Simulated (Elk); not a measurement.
GeSe:

```
CELL_PARAMETERS angstrom
0.00000 2.80845 2.80845
2.80845 0.00000 2.80845
2.80845 2.80845 0.00000
ATOMIC_POSITIONS crystal
Se 0.50000 0.50000 0.50000
Ge 0.00000 0.00000 0.00000
```

Measurements of this composition are mostly on another form, of space group No. 62.

Base run:

| Property | Result |
| --- | --- |
| Program | Elk 11.2.3 (patched build) |
| Functional | PBEsol |
| Potentials or basis | APW+lo |
| rgkmax | 8 |
| k mesh | 8 × 8 × 8 |
| Occupations | fermi-dirac, width 0.05 eV |
| Spin | no spin polarisation |

Its results: band gap on the k mesh 0.20 eV, direct.

Q: The run is repeated on the same cell with these changes: functional from PBEsol to TB-mBJ. What comes out?

A: Band gap on the k mesh 0.06 eV, direct.

Caveats: some core charge leaks from the spheres; this is a model potential without an energy functional, so only levels have meaning (some runs).

Wall times with 2 atoms in the input: PBEsol band structure, 14 s; TB-mBJ band structure, 89 s. They ran on 2 threads of Arm Neoverse V1. The times give a sense of scale, and aren't a controlled comparison. The hosts were shared with other jobs, which can slow a run.
